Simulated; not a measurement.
# Si: a jump of Ag

The calculation used DFT PBEsol, scalar-relativistic, plane waves, PAW. (420 eV cutoff, 2×2×2 k-mesh, shifted by half a step, Gaussian smearing of 0.02 eV, no spin polarisation)

In a supercell of 32 host sites with charge +1, interstitial Ag hops to an equivalent place, moving 2.35 Å between the relaxed ends. Climbing-image nudged elastic band at fixed cell with images 0 (start) to 6 (end), the path measured over all atoms, converged to 0.05 eV/Å; the order of the saddle wasn't checked, and the small cell leaves errors of about a tenth of an eV.

Start:

```
CELL_PARAMETERS angstrom
-5.43383 5.43383 -5.43383
5.43383 -5.43383 -5.43383
-5.43383 -5.43383 5.43383
ATOMIC_POSITIONS crystal
Si 0.50135 0.99999 0.25187
Si 0.25183 0.99999 0.50134
Si 0.00006 0.99998 0.73526
Si 0.74807 0.74801 0.24940
Si 0.73516 0.99997 0.00006
Si 0.49866 0.75063 0.49865
Si 0.24939 0.74800 0.74804
Si 0.00005 0.50134 0.25181
Si 0.00007 0.73571 0.00006
Si 0.75046 0.49866 0.49871
Si 0.49871 0.49865 0.75048
Si 0.26449 0.26440 0.26448
Si 0.25178 0.50133 0.00004
Si 0.00005 0.25205 0.50140
Si 0.74811 0.24944 0.74810
Si 0.50140 0.25206 0.00004
Si 0.74999 0.25001 0.50000
Si 0.50000 0.24999 0.74996
Si 0.25389 0.25390 0.99992
Si 0.99990 0.00005 0.48896
Si 0.99990 0.25388 0.25387
Si 0.74607 0.00001 0.74611
Si 0.48889 0.00005 0.99991
Si 0.24998 0.74999 0.49998
Si 0.25396 0.00003 0.25396
Si 0.00000 0.74612 0.74601
Si 0.74600 0.74613 0.00000
Si 0.51068 0.51083 0.51070
Si 0.49999 0.74997 0.24996
Si 0.25012 0.50001 0.75012
Si 0.99990 0.48932 0.99991
Si 0.75012 0.50001 0.25012
Ag 0.99964 0.00014 0.99970
```

Atom 33 jumps to (1.359, 1.360, 1.354) Å.

(1) Give the energy along the band and the structure at its top.

Answers

(1)
```csv
image,path (Å),E − E(0) (eV),Ag x (Å),Ag y (Å),Ag z (Å),force on Ag (eV/Å)
0,0.00,0.000,0.004,-0.001,0.000,0.00
1,0.42,0.124,0.215,0.214,0.213,0.48
2,0.83,0.347,0.446,0.445,0.444,0.45
3,1.25,0.457,0.680,0.679,0.678,0.01
4,1.67,0.347,0.914,0.914,0.913,0.45
5,2.08,0.124,1.145,1.145,1.143,0.48
6,2.50,0.000,1.359,1.360,1.354,0.00
```

Barrier 0.46 eV. Image 3:
```
CELL_PARAMETERS angstrom
-5.43383 5.43383 -5.43383
5.43383 -5.43383 -5.43383
-5.43383 -5.43383 5.43383
ATOMIC_POSITIONS crystal
Si 0.50005 0.00013 0.25239
Si 0.25242 0.00014 0.50004
Si 0.00961 0.00958 0.74004
Si 0.74825 0.74826 0.25951
Si 0.74005 0.00957 0.00957
Si 0.49756 0.74930 0.49754
Si 0.25956 0.74827 0.74821
Si 0.00011 0.50007 0.25239
Si 0.00956 0.74011 0.00954
Si 0.74926 0.49760 0.49756
Si 0.49757 0.49759 0.74924
Si 0.24907 0.24909 0.24903
Si 0.25242 0.50009 0.00010
Si 0.00013 0.25247 0.50005
Si 0.74826 0.25958 0.74822
Si 0.50008 0.25247 0.00010
Si 0.74987 0.24995 0.49753
Si 0.49758 0.24996 0.74986
Si 0.25244 0.25246 0.00070
Si 0.00174 0.00178 0.49042
Si 0.00074 0.25244 0.25240
Si 0.74039 0.00996 0.74042
Si 0.49044 0.00179 0.00173
Si 0.24992 0.74990 0.49753
Si 0.25243 0.00076 0.25241
Si 0.00995 0.74043 0.74043
Si 0.74044 0.74046 0.00989
Si 0.50093 0.50097 0.50091
Si 0.49758 0.74990 0.24991
Si 0.24995 0.49761 0.74987
Si 0.00175 0.49049 0.00174
Si 0.74989 0.49761 0.24993
Ag 0.87500 0.87508 0.87492
```

Cost: 1 run of about 10 core-minutes, on Intel Xeon Platinum 8259CL (Skylake/Cascade Lake) (shared hosts).